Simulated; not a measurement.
**AlAs: from supercell energies to defect levels (Ga on the Al site)**

All numbers below come from DFT PBE, scalar-relativistic, plane waves, PAW. Run with 420 eV cutoff, 2×2×2 k-mesh, shifted by half a step, Gaussian smearing of 0.01 eV, collinear spin in charge +1, -1 alone.

Host crystal, relaxed:

```
CELL_PARAMETERS angstrom
0.00000 2.86396 2.86396
2.86396 0.00000 2.86396
2.86396 2.86396 0.00000
ATOMIC_POSITIONS crystal
Al 0.00000 0.00000 0.00000
As 0.75000 0.75000 0.75000
```

The Ga on the Al site was set at (0.000, 0.000, 0.000) of the host cell, in a supercell of 32 sites (752 Å³), relaxed at fixed cell in each charge q, from a start with the atoms near it displaced at random. The host's Kohn–Sham gap is 1.50 eV and its static dielectric constant 11.6 (mean). For each charge: the supercell's free energy over the neutral one with q electrons exchanged at the valence band top, F(q) − F(0) + qE_v; the image-charge term; and the term that aligns the potential far from the defect with the host's.

```tsv
q	F(q) − F(0) + qE_v (eV)	image charge (eV)	alignment (eV)
+1	0.340	0.198	0.034
0	0.000	0.000	0.000
-1	1.855	0.198	-0.142
```

**Question.** Add the terms and find the levels between neighbouring charges, ε(q/q′) = [A(q′) − A(q)]/(q − q′), with and without the two corrections.

**Answer.** A(q): 0.572 eV for +1, 0.000 eV for 0, 1.911 eV for -1.
```json
{"level": "(+1/0)", "corrected (eV over E_v)": "-0.57", "uncorrected (eV)": "-0.34"}
{"level": "(0/-1)", "corrected (eV over E_v)": "1.91", "uncorrected (eV)": "1.86"}
```

As a check, a point charge in a simple cubic cell of this volume has q²αe²/(2εL) = 0.194 q² eV (e² = 14.40 eV Å, α = 2.837, L = 9.09 Å); the shape of the real cell can change it somewhat. The term grows as q², so it pushes donor levels down and acceptor levels up. The program doubts the alignment for q = +1, -1, so levels beside it are uncertain by about that term.

**Question.** Which of these charges is lowest with the Fermi level at the valence band top, at mid-gap and at the conduction band bottom?

**Answer.** The line A(q) + qE_F that lies lowest gives the charge: 0 at E_F = 0.00 eV, 0 at E_F = 0.75 eV, 0 at E_F = 1.50 eV. (+1/0) and (0/-1) fall outside this Kohn–Sham gap, so the change of charge isn't reached within it; the real gap is usually wider and may hold a localised level, while a level that comes from a carrier in the host's bands only marks the band edge and moves with it. In charge +1, -1 the cell has partly filled levels, from a carrier spread over the host's bands, a defect level that the small cell broadens into a band, or a degenerate defect level, so the levels beside it are doubtful. In charge +1 the extra carrier may sit in the host's bands, sampled away from their edge; a term of -0.57 eV would put the level beside it at that edge (it also undoes corrections that don't apply to a spread carrier) and isn't included above. In charge -1 the extra carrier may sit in the host's bands, sampled away from their edge; a term of -0.41 eV would put the level beside it at that edge (it also undoes corrections that don't apply to a spread carrier) and isn't included above. Charges beyond those computed could lie lower near the band edges.

**Question.** The neutral defect forms at 0.30 eV with atoms taken from and returned to the elements. What are the formation energies at those three Fermi levels, and what share of sites would hold the defect at 1200 K with E_F at mid-gap, if the host still stood at that temperature?

**Answer.** E_f = E_f(0) + A(q) + qE_F = 0.30, 0.30, 0.30 eV. With E_f this low the dilute formula fails: it would go in as a solid solution, not as isolated defects, or these chemical potentials lie outside the host's range of stability. Both elements stand at their elemental potentials, a limit that the host or competing compounds often put out of reach. The small cell and the narrow Kohn–Sham gap leave errors of tenths of an eV or more.

Gallium on the aluminium site behaves as an isovalent substituent. Of the three charges computed, the neutral one is lowest across the Kohn–Sham gap, and nothing here points to a donor or acceptor level of its own. This follows from the bonding: Ga and Al belong to the same group and each supplies three valence electrons, so the four bonds to As are filled without a surplus electron or a hole. The added or removed electron therefore goes into host-like band states rather than a dangling bond or a localised gap orbital.

The positive formation energy of 0.30 eV probably reflects mainly the stronger, more polar bonding of Al to As, since the exchange swaps Al–As bonds for Ga–As bonds. Size mismatch should matter little, as the two elements have nearly equal covalent radii. The value doesn't imply poor miscibility, and AlAs and GaAs are in fact known to form a continuous, nearly lattice-matched alloy. Judging mixing would require GaAs, rather than elemental Ga and Al, as the reference.

Timing: 7 of the runs behind this took 1.9 s to 3.2 min of wall time each (median 28 s), on 1 to 4 threads of Arm Neoverse V1 or Intel Xeon Platinum 8259CL (Skylake/Cascade Lake), where recorded. Of these: PBE single point, 13 s on 4 threads; PBE relaxation (3 runs), 78 s to 3.2 min each on 4 threads. Launch command of the longest: `dft run input.yaml --threads 4 --pin off --max-ram 10240MiB --backend cpu --events-out ev --progress --plain --runs-dir out`. This isn't a like-for-like benchmark. Some machines were shared, so the times are rough. The program was a development build.
